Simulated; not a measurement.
# AlGa15O24: the cost of one run

All numbers below are computed with an electronic-structure code (DFT PBE, scalar-relativistic, plane waves, PAW).

2 further runs of the same task are left out: 2 set aside as unsound or not needed.

### Step 1. The starting structure

The cell holds 40 atoms (AlGa15O24): a = 7.639 Å, b = 7.757 Å, c = 8.519 Å, α = 72.52°, β = 75.43°, γ = 67.19°.

The coordinates of this cell stand in the input of its own run.

The host was relaxed before at PBE: a = 12.454 Å, b = 3.083 Å, c = 5.878 Å, α = 90.00°, β = 103.70°, γ = 90.00° (conventional cell), 10.964 Å³/atom.

Places, in fractions of the supercell: Al in place of Ga at (0.651, 0.666, 0.663). The start keeps the symmetry of the ideal site.

Earlier runs gave the host's free energy in this supercell, -74160.490 eV, its gap, 2.01 eV.

### Step 2. Charge 0, atoms relaxed

File input.yaml:

```yaml
crystal:
  lattice:
    - [-4.8290928131, -1.5416333309, -5.7151521872]
    - [-6.2270641294, 4.6248999927, -0.0062291728]
    - [1.3979713164, 6.1665333236, -5.7089230144]
  atoms:
    - { symbol: Al, position: [0.6509655917, 0.6660406981, 0.6632108743] }
    - { symbol: Ga, position: [0.9009655917, 0.4160406981, 0.4132108743] }
    - { symbol: Ga, position: [0.1509655917, 0.1660406981, 0.1632108743] }
    - { symbol: Ga, position: [0.4009655917, 0.9160406981, 0.9132108743] }
    - { symbol: Ga, position: [0.5990344083, 0.0839593019, 0.0867891257] }
    - { symbol: Ga, position: [0.8490344083, 0.8339593019, 0.8367891257] }
    - { symbol: Ga, position: [0.0990344083, 0.5839593019, 0.5867891257] }
    - { symbol: Ga, position: [0.3490344083, 0.3339593019, 0.3367891257] }
    - { symbol: Ga, position: [0.4648084135, 0.7150436827, 0.3299193413] }
    - { symbol: Ga, position: [0.7148084135, 0.4650436827, 0.0799193413] }
    - { symbol: Ga, position: [0.9648084135, 0.2150436827, 0.8299193413] }
    - { symbol: Ga, position: [0.2148084135, 0.9650436827, 0.5799193413] }
    - { symbol: Ga, position: [0.7851915865, 0.0349563173, 0.4200806587] }
    - { symbol: Ga, position: [0.0351915865, 0.7849563173, 0.1700806587] }
    - { symbol: Ga, position: [0.2851915865, 0.5349563173, 0.9200806587] }
    - { symbol: Ga, position: [0.5351915865, 0.2849563173, 0.6700806587] }
    - { symbol: O, position: [0.5003632182, 0.4916869247, 0.756325611] }
    - { symbol: O, position: [0.7503632182, 0.2416869247, 0.506325611] }
    - { symbol: O, position: [0.0003632182, 0.9916869247, 0.256325611] }
    - { symbol: O, position: [0.2503632182, 0.7416869247, 0.006325611] }
    - { symbol: O, position: [0.7496367818, 0.2583130753, 0.993674389] }
    - { symbol: O, position: [0.9996367818, 0.0083130753, 0.743674389] }
    - { symbol: O, position: [0.2496367818, 0.7583130753, 0.493674389] }
    - { symbol: O, position: [0.4996367818, 0.5083130753, 0.243674389] }
    - { symbol: O, position: [0.412440261, 0.9349517818, 0.1518962289] }
    - { symbol: O, position: [0.662440261, 0.6849517818, 0.9018962289] }
    - { symbol: O, position: [0.912440261, 0.4349517818, 0.6518962289] }
    - { symbol: O, position: [0.162440261, 0.1849517818, 0.4018962289] }
    - { symbol: O, position: [0.837559739, 0.8150482182, 0.5981037711] }
    - { symbol: O, position: [0.087559739, 0.5650482182, 0.3481037711] }
    - { symbol: O, position: [0.337559739, 0.3150482182, 0.0981037711] }
    - { symbol: O, position: [0.587559739, 0.0650482182, 0.8481037711] }
    - { symbol: O, position: [0.0727681825, 0.6002148098, 0.8180309383] }
    - { symbol: O, position: [0.3227681825, 0.3502148098, 0.5680309383] }
    - { symbol: O, position: [0.5727681825, 0.1002148098, 0.3180309383] }
    - { symbol: O, position: [0.8227681825, 0.8502148098, 0.0680309383] }
    - { symbol: O, position: [0.1772318175, 0.1497851902, 0.9319690617] }
    - { symbol: O, position: [0.4272318175, 0.8997851902, 0.6819690617] }
    - { symbol: O, position: [0.6772318175, 0.6497851902, 0.4319690617] }
    - { symbol: O, position: [0.9272318175, 0.3997851902, 0.1819690617] }
  host:
    lattice:
      - [6.2270641294, -1.5416333309, 0.0062291728]
      - [6.2270641294, 1.5416333309, 0.0062291728]
      - [-1.3979713164, 0.0, 5.7089230144]
    atoms:
      - { symbol: Ga, position: [0.3414968551, 0.3414968551, 0.685823534] }
      - { symbol: Ga, position: [0.6585031449, 0.6585031449, 0.314176466] }
      - { symbol: Ga, position: [0.9100739519, 0.9100739519, 0.2052722452] }
      - { symbol: Ga, position: [0.0899260481, 0.0899260481, 0.7947277548] }
      - { symbol: O, position: [0.5039749286, 0.5039749286, 0.7433111707] }
      - { symbol: O, position: [0.4960250714, 0.4960250714, 0.2566888293] }
      - { symbol: O, position: [0.8263039786, 0.8263039786, 0.4356635101] }
      - { symbol: O, position: [0.1736960214, 0.1736960214, 0.5643364899] }
      - { symbol: O, position: [0.1635085038, 0.1635085038, 0.1092008792] }
      - { symbol: O, position: [0.8364914962, 0.8364914962, 0.8907991208] }
basis:
  ecutwfc: 420
  xc_grid: 2
kpoints:
  mp_grid: { grid: [2, 2, 2], shift: [0.5, 0.5, 0.5] }
hamiltonian:
  xc: pbe
scf:
  occupations: { method: gaussian, width: 0.02 }
output:
  forces: true
  stress: false
  eigenvalues: true
  charged_corrections: { defect_position: [0.65096559, 0.6660407, 0.66321087] }
  write_density: true
  write_potential: true
  elf: true
  volumetric_format: npy
relax:
  adjacent_minimum: "off"
  f_tol: 0.03
  max_steps: 40
```

On the command line:

```console
dft run input.yaml --threads 8 --pin off --max-ram 16384MiB --backend cpu --events-out ev --progress --plain --runs-dir out
```

**Question.** How long does this run take on 8 threads of Arm Neoverse V1, shared host, and how much memory does it need?

About 68 s, with a peak of 2 GiB.
